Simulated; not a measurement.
## Response of Ga2Cu to small distortions

```yaml
crystal:
  lattice:
    - [2.83000, 0.00000, 0.00000]
    - [0.00000, 2.83000, 0.00000]
    - [0.00000, 0.00000, 5.83900]
  atoms:
    - { symbol: Ga, position: [0.50000, 0.50000, 0.29500] }
    - { symbol: Ga, position: [0.50000, 0.50000, 0.70500] }
    - { symbol: Cu, position: [0.00000, 0.00000, 0.00000] }
```

Atoms are numbered in the order listed.

The cell comes from COD entry 1524302, which wasn't checked; take it as a given geometry.

The calculation used DFT, PBEsol, PAW with the program's default frozen-core files, scalar-relativistic.

Sampling and basis: a Γ-centred 14×14×7 k mesh, Fermi–Dirac smearing of 0.08 eV, cutoff 420 eV, no spin polarisation; the PAW files were made with PBE, and the program remakes their frozen cores for this functional.

The unchanged cell is at -3.66 GPa.

In a metal, stresses and small energies carry noise from the k mesh.

x, y and z are the Cartesian axes of the cell as listed; fractional coordinates follow a strain, and an engineering shear is twice the off-diagonal strain component.

(1) One change gave: energy change +2.8 meV/atom; stress change (xx, yy, zz, yz, xz, xy) 0.07, 0.07, 0.21, 1.02, 1.02, 0.92 GPa, compression positive; change of the force on Ga1 (0.030, 0.030, 0.010) eV/Å. Which change was it?
A. equal xy, yz and zx engineering shear strains of +2 %
B. equal xy, yz and zx engineering shear strains of -1 %
C. equal xy, yz and zx engineering shear strains of +1 %
D. equal xy, yz and zx engineering shear strains of -2 %

Answers

(1) D. For equal xy, yz and zx engineering shear strains of -1 %: energy change +0.7 meV/atom; stress change (xx, yy, zz, yz, xz, xy) 0.02, 0.02, 0.05, 0.50, 0.50, 0.46 GPa, compression positive; change of the force on Ga1 (0.014, 0.014, 0.003) eV/Å. For equal xy, yz and zx engineering shear strains of +1 %: energy change +0.7 meV/atom; stress change (xx, yy, zz, yz, xz, xy) 0.01, 0.01, 0.05, -0.48, -0.48, -0.44 GPa, compression positive; change of the force on Ga1 (-0.011, -0.011, 0.003) eV/Å. For equal xy, yz and zx engineering shear strains of +2 %: energy change +2.6 meV/atom; stress change (xx, yy, zz, yz, xz, xy) 0.06, 0.06, 0.19, -0.94, -0.94, -0.83 GPa, compression positive; change of the force on Ga1 (-0.021, -0.021, 0.010) eV/Å.

Run times: 5 timed runs behind this (inputs of 3 atoms) needed 26 to 40 s of wall time each (median 31 s), on one thread of Arm Neoverse V1 or Arm Neoverse V2. Launch command: `dft run input.yaml --threads 1 --pin off --max-ram 4096MiB --backend cpu --events-out ev --progress --plain --runs-dir out`. The hosts were shared, so the times are rough. The program was a development build.
